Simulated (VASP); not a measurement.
# CeH2 (Fm-3m) in VASP: a series of runs, part 7 of 9

VASP 6.6.1.

### 67 Equation of state, PBE, collinear spin, ferromagnetic start, 14.99 Å³/atom

INCAR

```
PREC = Accurate
ENCUT = 550
EDIFF = 1E-6
ISMEAR = 0
SIGMA = 0.05
LREAL = False
LASPH = True
NELM = 100
ALGO = Normal
ISIF = 2
LWAVE = False
LCHARG = False
ISPIN = 2
MAGMOM = 1 0 0
LORBIT = 11
LMAXMIX = 6
GGA = PE
ADDGRID = False
```

KPOINTS

```
regular mesh
0
Gamma
  4 4 4
```

POSCAR

```
CeH2
1.0
    0.0000000000      2.8226750672      2.8226750672
    2.8226750672      0.0000000000      2.8226750672
    2.8226750672      2.8226750672      0.0000000000
Ce H
1 2
Direct
    0.0000000000      0.0000000000      0.0000000000
    0.7500000000      0.7500000000      0.7500000000
    0.2500000000      0.2500000000      0.2500000000
```

Started as:

```sh
cat potpaw_PBE.64/Ce/POTCAR potpaw_PBE.64/H/POTCAR > POTCAR
mpirun -np 1 vasp_std > vasp.out
```

Wall time 12 s (1 thread of Intel Xeon 6975P-C (Granite Rapids), shared host); peak memory 0.21 GiB.

The run converged, but some of its settings lie outside the range that counts as converged, so its numbers aren't taken as properties of the crystal.

What came out:

| Property | Result |
| --- | --- |
| Free energy | -14.1691 eV |
| Pressure | -5.1 GPa |
| Band gap on the k mesh | none (metal or under the smearing width) |
| Net moment | 0.97 μB per cell |
| Site moments | Ce +0.86; H -0.01 μB |
| Valence electrons inside the program's atomic spheres | Ce 9.51; H 0.54 |

Caveat: the k mesh is coarse (spacing up to 0.48 Å⁻¹), so the values aren't converged; the magnetic or orbital state may not be the lowest; spin-orbit coupling is left out, which moves the levels of the heavy elements; without U or exact exchange the f levels are misplaced, which can close gaps and shift moments and volumes.

### 68 Equation of state, PBE, collinear spin, ferromagnetic start, 14.12 Å³/atom

INCAR, as its differences from that of step 67:

```diff
@@ -1,3 +1,3 @@
 PREC = Accurate
-ENCUT = 550
+ENCUT = 250
 EDIFF = 1E-6
```

KPOINTS

```
regular mesh
0
Gamma
  6 6 6
```

POSCAR

```
CeH2
1.0
    0.0000000000      2.7667657464      2.7667657464
    2.7667657464      0.0000000000      2.7667657464
    2.7667657464      2.7667657464      0.0000000000
Ce H
1 2
Direct
    0.0000000000      0.0000000000      0.0000000000
    0.7500000000      0.7500000000      0.7500000000
    0.2500000000      0.2500000000      0.2500000000
```

Started as:

```sh
cat potpaw_PBE.64/Ce/POTCAR potpaw_PBE.64/H/POTCAR > POTCAR
mpirun -np 1 vasp_std > vasp.out
```

Wall time 8.7 s (1 thread of Intel Xeon 6975P-C (Granite Rapids), shared host); peak memory 0.13 GiB.

The run converged, but a check on its numbers failed (symmetry, net force, bounds or a known fault of this set-up), so they aren't taken as properties of the crystal.

Caveat: the cutoff lies under the usual one of these potentials, so the numbers hold a large basis-set error; the magnetic or orbital state may not be the lowest; spin-orbit coupling is left out, which moves the levels of the heavy elements; without U or exact exchange the f levels are misplaced, which can close gaps and shift moments and volumes.

### 69 Equation of state, PBE, collinear spin, ferromagnetic start, 14.99 Å³/atom

INCAR is that of step 68.

KPOINTS is that of step 68.

POSCAR

```
CeH2
1.0
    0.0000000000      2.8226750672      2.8226750672
    2.8226750672      0.0000000000      2.8226750672
    2.8226750672      2.8226750672      0.0000000000
Ce H
1 2
Direct
    0.0000000000      0.0000000000      0.0000000000
    0.7500000000      0.7500000000      0.7500000000
    0.2500000000      0.2500000000      0.2500000000
```

Potentials or basis: VASP PAW PBE potentials, release 64 (Ce, H).

Started as:

```sh
cat potpaw_PBE.64/Ce/POTCAR potpaw_PBE.64/H/POTCAR > POTCAR
mpirun -np 1 vasp_std > vasp.out
```

Run time: 8.8 s. Hardware: 1 thread of Intel Xeon 6975P-C (Granite Rapids), shared host; peak memory 0.15 GiB.

The run converged, but a check on its numbers failed (symmetry, net force, bounds or a known fault of this set-up), so they aren't taken as properties of the crystal.

Caveat: the cutoff lies under the usual one of these potentials, so the numbers hold a large basis-set error; the magnetic or orbital state may not be the lowest; spin-orbit coupling is left out, which moves the levels of the heavy elements; without U or exact exchange the f levels are misplaced, which can close gaps and shift moments and volumes.

### 70 Equation of state, PBE, collinear spin, ferromagnetic start, 14.12 Å³/atom

INCAR, as its differences from that of step 69:

```diff
@@ -1,3 +1,3 @@
 PREC = Accurate
-ENCUT = 250
+ENCUT = 400
 EDIFF = 1E-6
```

KPOINTS

```
regular mesh
0
Gamma
  5 5 5
```

POSCAR

```
CeH2
1.0
    0.0000000000      2.7667657464      2.7667657464
    2.7667657464      0.0000000000      2.7667657464
    2.7667657464      2.7667657464      0.0000000000
Ce H
1 2
Direct
    0.0000000000      0.0000000000      0.0000000000
    0.7500000000      0.7500000000      0.7500000000
    0.2500000000      0.2500000000      0.2500000000
```

Started as:

```sh
cat potpaw_PBE.64/Ce/POTCAR potpaw_PBE.64/H/POTCAR > POTCAR
mpirun -np 1 vasp_std > vasp.out
```

It took 12 s on 1 thread of Intel Xeon 6975P-C (Granite Rapids), shared host; peak memory 0.18 GiB.

These settings aren't checked as converged: the numbers below hold their error.

Results:

| Quantity | Value |
| --- | --- |
| Free energy | -14.2104 eV |
| Pressure | -3.1 GPa |
| Band gap on the k mesh | none (metal or under the smearing width) |
| Net moment | 0.92 μB per cell |
| Site moments | Ce +0.77; H -0.01 μB |
| Valence electrons inside the program's atomic spheres | Ce 9.52; H 0.55 |

Caveat: the k mesh is coarse (spacing up to 0.39 Å⁻¹), so the values aren't converged; the magnetic or orbital state may not be the lowest; spin-orbit coupling is left out, which moves the levels of the heavy elements; without U or exact exchange the f levels are misplaced, which can close gaps and shift moments and volumes.

### 71 Equation of state, PBE, collinear spin, ferromagnetic start, 14.99 Å³/atom

INCAR is that of step 70.

KPOINTS is that of step 70.

POSCAR

```
CeH2
1.0
    0.0000000000      2.8226750672      2.8226750672
    2.8226750672      0.0000000000      2.8226750672
    2.8226750672      2.8226750672      0.0000000000
Ce H
1 2
Direct
    0.0000000000      0.0000000000      0.0000000000
    0.7500000000      0.7500000000      0.7500000000
    0.2500000000      0.2500000000      0.2500000000
```

Started as:

```sh
cat potpaw_PBE.64/Ce/POTCAR potpaw_PBE.64/H/POTCAR > POTCAR
mpirun -np 1 vasp_std > vasp.out
```

Run time: 14 s. Hardware: 1 thread of Intel Xeon 6975P-C (Granite Rapids), shared host; peak memory 0.18 GiB.

The run converged, but some of its settings lie outside the range that counts as converged, so its numbers aren't taken as properties of the crystal.

Results:

```
Free energy                                           : -14.1507 eV
Pressure                                              : -5.2 GPa
Band gap on the k mesh                                : none (metal or under the smearing width)
Net moment                                            : 1.20 μB per cell
Site moments                                          : Ce +0.97; H -0.01 μB
Valence electrons inside the program's atomic spheres : Ce 9.50; H 0.54
```

Caveat: the k mesh is coarse (spacing up to 0.39 Å⁻¹), so the values aren't converged; the magnetic or orbital state may not be the lowest; spin-orbit coupling is left out, which moves the levels of the heavy elements; without U or exact exchange the f levels are misplaced, which can close gaps and shift moments and volumes.

### 72 Equation of state, PBE, collinear spin, ferromagnetic start, 14.12 Å³/atom

INCAR, as its differences from that of step 71:

```diff
@@ -1,3 +1,3 @@
 PREC = Accurate
-ENCUT = 400
+ENCUT = 300
 EDIFF = 1E-6
```

KPOINTS

```
regular mesh
0
Gamma
  6 6 6
```

POSCAR

```
CeH2
1.0
    0.0000000000      2.7667657464      2.7667657464
    2.7667657464      0.0000000000      2.7667657464
    2.7667657464      2.7667657464      0.0000000000
Ce H
1 2
Direct
    0.0000000000      0.0000000000      0.0000000000
    0.7500000000      0.7500000000      0.7500000000
    0.2500000000      0.2500000000      0.2500000000
```

Potentials or basis: VASP PAW PBE potentials, release 64 (Ce, H).

Started as:

```sh
cat potpaw_PBE.64/Ce/POTCAR potpaw_PBE.64/H/POTCAR > POTCAR
mpirun -np 1 vasp_std > vasp.out
```

Wall time 8.6 s (1 thread of Intel Xeon 6975P-C (Granite Rapids), shared host); peak memory 0.15 GiB.

These settings aren't checked as converged: the numbers below hold their error.

Results:

```
Free energy                                           : -14.2022 eV
Band gap on the k mesh                                : none (metal or under the smearing width)
Net moment                                            : 1.03 μB per cell
Site moments                                          : Ce +0.87; H -0.01 μB
Valence electrons inside the program's atomic spheres : Ce 9.52; H 0.55
```

Caveat: the cutoff is under 1.25 times the usual one of these potentials, so pressure, stress and relaxed cells hold a basis-set (Pulay) error; the magnetic or orbital state may not be the lowest; spin-orbit coupling is left out, which moves the levels of the heavy elements; without U or exact exchange the f levels are misplaced, which can close gaps and shift moments and volumes.

### 73 Equation of state, PBE, collinear spin, ferromagnetic start, 14.99 Å³/atom

INCAR is that of step 72.

KPOINTS is that of step 72.

POSCAR

```
CeH2
1.0
    0.0000000000      2.8226750672      2.8226750672
    2.8226750672      0.0000000000      2.8226750672
    2.8226750672      2.8226750672      0.0000000000
Ce H
1 2
Direct
    0.0000000000      0.0000000000      0.0000000000
    0.7500000000      0.7500000000      0.7500000000
    0.2500000000      0.2500000000      0.2500000000
```

Started as:

```sh
cat potpaw_PBE.64/Ce/POTCAR potpaw_PBE.64/H/POTCAR > POTCAR
mpirun -np 1 vasp_std > vasp.out
```

It took 9.3 s on 1 thread of Intel Xeon 6975P-C (Granite Rapids), shared host; peak memory 0.15 GiB.

These settings aren't checked as converged: the numbers below hold their error.

What came out:

| Property | Result |
| --- | --- |
| Free energy | -14.1470 eV |
| Band gap on the k mesh | none (metal or under the smearing width) |
| Net moment | 1.03 μB per cell |
| Site moments | Ce +0.89; H -0.01 μB |
| Valence electrons inside the program's atomic spheres | Ce 9.48; H 0.54 |

Caveat: the cutoff is under 1.25 times the usual one of these potentials, so pressure, stress and relaxed cells hold a basis-set (Pulay) error; the magnetic or orbital state may not be the lowest; spin-orbit coupling is left out, which moves the levels of the heavy elements; without U or exact exchange the f levels are misplaced, which can close gaps and shift moments and volumes.

### 74 Equation of state, PBE, collinear spin, ferromagnetic start, 14.12 Å³/atom

INCAR, as its differences from that of step 73:

```diff
@@ -1,3 +1,3 @@
 PREC = Accurate
-ENCUT = 300
+ENCUT = 700
 EDIFF = 1E-6
```

KPOINTS

```
regular mesh
0
Gamma
  4 4 4
```

POSCAR

```
CeH2
1.0
    0.0000000000      2.7667657464      2.7667657464
    2.7667657464      0.0000000000      2.7667657464
    2.7667657464      2.7667657464      0.0000000000
Ce H
1 2
Direct
    0.0000000000      0.0000000000      0.0000000000
    0.7500000000      0.7500000000      0.7500000000
    0.2500000000      0.2500000000      0.2500000000
```

Started as:

```sh
cat potpaw_PBE.64/Ce/POTCAR potpaw_PBE.64/H/POTCAR > POTCAR
mpirun -np 1 vasp_std > vasp.out
```

Wall time 18 s (1 thread of Intel Xeon 6975P-C (Granite Rapids), shared host); peak memory 0.25 GiB.

The run converged, but some of its settings lie outside the range that counts as converged, so its numbers aren't taken as properties of the crystal.

Results:

```yaml
Free_energy: -14.2286 eV
Pressure: -1.9 GPa
Band_gap_on_the_k_mesh: none (metal or under the smearing width)
Net_moment: 0.97 μB per cell
Site_moments: Ce +0.84; H -0.01 μB
Valence_electrons_inside_the_program's_atomic_spheres: Ce 9.54; H 0.55
```

Caveat: the k mesh is coarse (spacing up to 0.49 Å⁻¹), so the values aren't converged; the magnetic or orbital state may not be the lowest; spin-orbit coupling is left out, which moves the levels of the heavy elements; without U or exact exchange the f levels are misplaced, which can close gaps and shift moments and volumes.

### 75 Equation of state, PBE, collinear spin, ferromagnetic start, 14.99 Å³/atom

INCAR is that of step 74.

KPOINTS is that of step 74.

POSCAR

```
CeH2
1.0
    0.0000000000      2.8226750672      2.8226750672
    2.8226750672      0.0000000000      2.8226750672
    2.8226750672      2.8226750672      0.0000000000
Ce H
1 2
Direct
    0.0000000000      0.0000000000      0.0000000000
    0.7500000000      0.7500000000      0.7500000000
    0.2500000000      0.2500000000      0.2500000000
```

Potentials or basis: VASP PAW PBE potentials, release 64 (Ce, H).

Started as:

```sh
cat potpaw_PBE.64/Ce/POTCAR potpaw_PBE.64/H/POTCAR > POTCAR
mpirun -np 1 vasp_std > vasp.out
```

It took 16 s on 1 thread of Intel Xeon 6975P-C (Granite Rapids), shared host; peak memory 0.25 GiB.

These settings aren't checked as converged: the numbers below hold their error.

Results:

```
Free energy                                           : -14.1700 eV
Pressure                                              : -5.1 GPa
Band gap on the k mesh                                : none (metal or under the smearing width)
Net moment                                            : 0.97 μB per cell
Site moments                                          : Ce +0.86; H -0.01 μB
Valence electrons inside the program's atomic spheres : Ce 9.51; H 0.54
```

Caveat: the k mesh is coarse (spacing up to 0.48 Å⁻¹), so the values aren't converged; the magnetic or orbital state may not be the lowest; spin-orbit coupling is left out, which moves the levels of the heavy elements; without U or exact exchange the f levels are misplaced, which can close gaps and shift moments and volumes.

### 76 Equation of state, PBE, collinear spin, ferromagnetic start, 14.12 Å³/atom

INCAR, as its differences from that of step 75:

```diff
@@ -1,3 +1,3 @@
 PREC = Accurate
-ENCUT = 700
+ENCUT = 450
 EDIFF = 1E-6
```

KPOINTS

```
regular mesh
0
Gamma
  5 5 5
```

POSCAR

```
CeH2
1.0
    0.0000000000      2.7667657464      2.7667657464
    2.7667657464      0.0000000000      2.7667657464
    2.7667657464      2.7667657464      0.0000000000
Ce H
1 2
Direct
    0.0000000000      0.0000000000      0.0000000000
    0.7500000000      0.7500000000      0.7500000000
    0.2500000000      0.2500000000      0.2500000000
```

Started as:

```sh
cat potpaw_PBE.64/Ce/POTCAR potpaw_PBE.64/H/POTCAR > POTCAR
mpirun -np 1 vasp_std > vasp.out
```

It took 12 s on 1 thread of Intel Xeon 6975P-C (Granite Rapids), shared host; peak memory 0.18 GiB.

The run converged, but some of its settings lie outside the range that counts as converged, so its numbers aren't taken as properties of the crystal.

What came out:

```
Free energy                                           : -14.2112 eV
Pressure                                              : -2.9 GPa
Band gap on the k mesh                                : none (metal or under the smearing width)
Net moment                                            : 0.92 μB per cell
Site moments                                          : Ce +0.78; H -0.01 μB
Valence electrons inside the program's atomic spheres : Ce 9.53; H 0.55
```

Caveat: the k mesh is coarse (spacing up to 0.39 Å⁻¹), so the values aren't converged; the magnetic or orbital state may not be the lowest; spin-orbit coupling is left out, which moves the levels of the heavy elements; without U or exact exchange the f levels are misplaced, which can close gaps and shift moments and volumes.

### 77 Equation of state, PBE, collinear spin, ferromagnetic start, 14.99 Å³/atom

INCAR is that of step 76.

KPOINTS is that of step 76.

POSCAR

```
CeH2
1.0
    0.0000000000      2.8226750672      2.8226750672
    2.8226750672      0.0000000000      2.8226750672
    2.8226750672      2.8226750672      0.0000000000
Ce H
1 2
Direct
    0.0000000000      0.0000000000      0.0000000000
    0.7500000000      0.7500000000      0.7500000000
    0.2500000000      0.2500000000      0.2500000000
```

Started as:

```sh
cat potpaw_PBE.64/Ce/POTCAR potpaw_PBE.64/H/POTCAR > POTCAR
mpirun -np 1 vasp_std > vasp.out
```

Wall time 15 s (1 thread of Intel Xeon 6975P-C (Granite Rapids), shared host); peak memory 0.18 GiB.

These settings aren't checked as converged: the numbers below hold their error.

Results:

* Free energy: -14.1521 eV
* Pressure: -5.0 GPa
* Band gap on the k mesh: none (metal or under the smearing width)
* Net moment: 1.21 μB per cell
* Site moments: Ce +0.98; H -0.01 μB
* Valence electrons inside the program's atomic spheres: Ce 9.51; H 0.54

Caveat: the k mesh is coarse (spacing up to 0.39 Å⁻¹), so the values aren't converged; the magnetic or orbital state may not be the lowest; spin-orbit coupling is left out, which moves the levels of the heavy elements; without U or exact exchange the f levels are misplaced, which can close gaps and shift moments and volumes.

### 78 Equation of state, PBE, collinear spin, ferromagnetic start, 14.12 Å³/atom

INCAR, as its differences from that of step 77:

```diff
@@ -1,3 +1,3 @@
 PREC = Accurate
-ENCUT = 450
+ENCUT = 550
 EDIFF = 1E-6
```

KPOINTS is that of step 77.

POSCAR

```
CeH2
1.0
    0.0000000000      2.7667657464      2.7667657464
    2.7667657464      0.0000000000      2.7667657464
    2.7667657464      2.7667657464      0.0000000000
Ce H
1 2
Direct
    0.0000000000      0.0000000000      0.0000000000
    0.7500000000      0.7500000000      0.7500000000
    0.2500000000      0.2500000000      0.2500000000
```

Potentials or basis: VASP PAW PBE potentials, release 64 (Ce, H).

Started as:

```sh
cat potpaw_PBE.64/Ce/POTCAR potpaw_PBE.64/H/POTCAR > POTCAR
mpirun -np 1 vasp_std > vasp.out
```

It took 14 s on 1 thread of Intel Xeon 6975P-C (Granite Rapids), shared host; peak memory 0.19 GiB.

These settings aren't checked as converged: the numbers below hold their error.

What came out:

```yaml
Free_energy: -14.2138 eV
Pressure: -2.5 GPa
Band_gap_on_the_k_mesh: none (metal or under the smearing width)
Net_moment: 0.92 μB per cell
Site_moments: Ce +0.78; H -0.01 μB
Valence_electrons_inside_the_program's_atomic_spheres: Ce 9.54; H 0.55
```

Caveat: the k mesh is coarse (spacing up to 0.39 Å⁻¹), so the values aren't converged; the magnetic or orbital state may not be the lowest; spin-orbit coupling is left out, which moves the levels of the heavy elements; without U or exact exchange the f levels are misplaced, which can close gaps and shift moments and volumes.

### 79 Equation of state, PBE, collinear spin, ferromagnetic start, 14.99 Å³/atom

INCAR is that of step 78.

KPOINTS is that of step 78.

POSCAR

```
CeH2
1.0
    0.0000000000      2.8226750672      2.8226750672
    2.8226750672      0.0000000000      2.8226750672
    2.8226750672      2.8226750672      0.0000000000
Ce H
1 2
Direct
    0.0000000000      0.0000000000      0.0000000000
    0.7500000000      0.7500000000      0.7500000000
    0.2500000000      0.2500000000      0.2500000000
```

Started as:

```sh
cat potpaw_PBE.64/Ce/POTCAR potpaw_PBE.64/H/POTCAR > POTCAR
mpirun -np 1 vasp_std > vasp.out
```

Run time: 16 s. Hardware: 1 thread of Intel Xeon 6975P-C (Granite Rapids), shared host; peak memory 0.21 GiB.

The run converged, but some of its settings lie outside the range that counts as converged, so its numbers aren't taken as properties of the crystal.

What came out:

```yaml
Free_energy: -14.1545 eV
Pressure: -4.6 GPa
Band_gap_on_the_k_mesh: none (metal or under the smearing width)
Net_moment: 1.21 μB per cell
Site_moments: Ce +0.98; H -0.01 μB
Valence_electrons_inside_the_program's_atomic_spheres: Ce 9.52; H 0.54
```

Caveat: the k mesh is coarse (spacing up to 0.39 Å⁻¹), so the values aren't converged; the magnetic or orbital state may not be the lowest; spin-orbit coupling is left out, which moves the levels of the heavy elements; without U or exact exchange the f levels are misplaced, which can close gaps and shift moments and volumes.

(Continued in part 8 of 9.)
